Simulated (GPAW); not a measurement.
A run of GPAW 26.7.0 is set up as follows.

The input run.py:

```python
from ase import Atoms
from ase.filters import FrechetCellFilter
from ase.io import write
from ase.optimize import BFGS
from ase.units import GPa
from gpaw import GPAW, PW, setup_paths

setup_paths.insert(0, '.')

atoms = Atoms(['Ge', 'Ge', 'Al', 'Al', 'Mg'],
              cell=[[4.0935563023, 0.0, 0.0],
                    [-2.0467781512, 3.5451237496, 0.0],
                    [0.0, 0.0, 6.7541186]],
              scaled_positions=[[0.3333333333, 0.6666666667, 0.24304922],
                                [0.6666666667, 0.3333333333, 0.75695078],
                                [0.3333333333, 0.6666666667, 0.63241224],
                                [0.6666666667, 0.3333333333, 0.36758776],
                                [0.0, 0.0, 0.0]],
              pbc=True)

calc = GPAW(mode=PW(800),
            xc='PBEsol',
            kpts={'size': (5, 5, 3), 'gamma': True},
            occupations={'name': 'fermi-dirac', 'width': 0.05},
            nbands=24,
            convergence={'density': 1e-05, 'forces': 0.0001},
            maxiter=150,
            txt='gpaw.txt')
atoms.calc = calc
opt = BFGS(FrechetCellFilter(atoms, scalar_pressure=10 * GPa), trajectory='relax.traj', logfile='-')
done = opt.run(fmax=0.02, steps=60)
calc.write('gs.gpw')
write('result.traj', atoms)
print('Converged:', done)
print('Cell:', atoms.cell.cellpar().round(4))
print('Volume:', round(atoms.get_volume(), 4))
print(atoms.get_scaled_positions().round(5))
```

Potentials or basis: PAW data sets generated in the run's folder for this functional, pw.

Run with:

```sh
$ gpaw-setup -f PBEsol Al Ge Mg
$ OMP_NUM_THREADS=1 python run.py
```

Task: Predict the relaxed volume.

Result: 17.36 Å³/atom.

Task: Predict the relaxed cell.

Result: a = 3.985 Å, b = 3.985 Å, c = 6.313 Å, α = 90.00°, β = 90.00°, γ = 120.00°.

Task: Estimate the band gap on the k mesh.

Result: None (metal or under the smearing width).

The path:
```csv
step,energy change (eV),largest force (eV/Å),pressure (GPa),volume (Å³)
1,0.0000,0.2563,0.88,98.02
2,0.0049,0.2624,1.49,97.08
3,0.3513,0.3191,11.19,86.65
4,0.3114,0.2781,10.42,87.21
5,0.2679,0.1545,9.51,87.73
6,0.2585,0.0242,9.13,87.70
7,0.2847,0.1151,9.48,87.21
8,0.3055,0.1256,9.86,86.85
9,0.3224,0.1033,10.22,86.55
10,0.3322,0.0847,10.48,86.36
11,0.3252,0.0960,10.41,86.44
12,0.3100,0.0901,10.14,86.67
13,0.2997,0.0734,9.94,86.83
14,0.2937,0.0462,9.81,86.92
15,0.2949,0.0147,9.82,86.90
16,0.3007,0.0015,9.93,86.80
```

Caveat: the real-space grid changes only in steps as the cell moves.

The PBEsol cell relaxation behind this (5 atoms in its input) took 10 min (wall time) on one thread of Arm Neoverse N1. The host was shared with other jobs.
